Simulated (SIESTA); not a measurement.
Wanted: the native input for a SIESTA 5.4.2 run.

```
Task                : band structure
Functional          : PBE
Potentials or basis : PseudoDojo 0.4 standard (PBE files)
Basis               : DZP (energy shift 0.003 Ry)
Grid cutoff         : 800 Ry
Energy shift        : 0.003 Ry
k mesh              : 6 × 6 × 5
Occupations         : fermi-dirac, width 0.05 eV
Spin                : no spin polarisation
```

The system is SiO2.

```
CELL_PARAMETERS angstrom
4.91497 0.00000 0.00000
-2.45748 4.25649 0.00000
0.00000 0.00000 5.43130
ATOMIC_POSITIONS crystal
Si 0.46891 0.00000 0.33333
Si 0.00000 0.46891 0.66667
Si 0.53109 0.53109 0.00000
O 0.85583 0.58661 0.88178
O 0.73078 0.14417 0.54844
O 0.41339 0.26922 0.21511
O 0.14417 0.73078 0.45156
O 0.58661 0.85583 0.11822
O 0.26922 0.41339 0.78489
```

The cell comes from a database or a generator and needn't be the stable form of this composition.

One way to write it, as run:

SiO2.fdf

```
SystemName                      SiO2
SystemLabel                     SiO2
NumberOfSpecies                 2
NumberOfAtoms                   9
%block ChemicalSpeciesLabel
  1  14 Si
  2   8 O
%endblock ChemicalSpeciesLabel

LatticeConstant                 1.0 Ang
%block LatticeVectors
     4.9149661767     0.0000000000     0.0000000000
    -2.4574830884     4.2564855678     0.0000000000
     0.0000000000     0.0000000000     5.4313011400
%endblock LatticeVectors
AtomicCoordinatesFormat         Fractional
%block AtomicCoordinatesAndAtomicSpecies
     0.4689114100     0.0000000000     0.3333333333  1  Si
     0.0000000000     0.4689114100     0.6666666667  1  Si
     0.5310885900     0.5310885900     0.0000000000  1  Si
     0.8558288200     0.5866057100     0.8817756867  2  O
     0.7307768900     0.1441711800     0.5484423533  2  O
     0.4133942900     0.2692231100     0.2151090200  2  O
     0.1441711800     0.7307768900     0.4515576467  2  O
     0.5866057100     0.8558288200     0.1182243133  2  O
     0.2692231100     0.4133942900     0.7848909800  2  O
%endblock AtomicCoordinatesAndAtomicSpecies

%block kgrid.MonkhorstPack
    6   0   0  0.0
    0   6   0  0.0
    0   0   5  0.0
%endblock kgrid.MonkhorstPack
XC.Functional                   GGA
XC.Authors                      PBE
PAO.BasisSize                   DZP
PAO.EnergyShift                 0.003 Ry
Mesh.Cutoff                     800 Ry
OccupationFunction              FD
ElectronicTemperature           0.05 eV
MaxSCFIterations                120
SCF.MustConverge                false
SCF.Mixer.Method                Pulay
SCF.Mixer.Weight                0.25
SCF.Mixer.History               8
SCF.DM.Tolerance                5.0e-05
SCF.H.Tolerance                 1.0e-03 eV
WriteForces                     true
Charge.Mulliken                 end
BandLinesScale                  ReciprocalLatticeVectors
%block BandLines
    1    0.000000   0.000000   0.000000  \Gamma
   10    0.500000   0.000000   0.000000  M
    6    0.333333   0.333333   0.000000  K
   12    0.000000   0.000000   0.000000  \Gamma
    8    0.000000   0.000000   0.500000  A
   10    0.500000   0.000000   0.500000  L
    6    0.333333   0.333333   0.500000  H
   12    0.000000   0.000000   0.500000  A
    1    0.500000   0.000000   0.500000  L
    8    0.500000   0.000000   0.000000  M
    1    0.333333   0.333333   0.000000  K
    8    0.333333   0.333333   0.500000  H
%endblock BandLines
```

Potentials or basis: PseudoDojo 0.4 standard (PBE files), DZP (energy shift 0.003 Ry).

Run with:

```bash
$ siesta < SiO2.fdf > SiO2.out 2>&1
```

Results of the run:

```
Pressure                : 7.7 GPa
Largest force           : 0.657 eV/Å
Band gap on the k mesh  : 6.03 eV, indirect (least direct gap 6.34 eV)
Band gap along the path : 6.03 eV, indirect (least direct gap 6.31 eV)
```

Caveat: the basis of atomic orbitals isn't converged, which shifts pressures, moduli and gaps.

Run time: 120 s on 1 thread of Arm Neoverse V1, with other jobs on the host, peak memory 0.58 GiB.
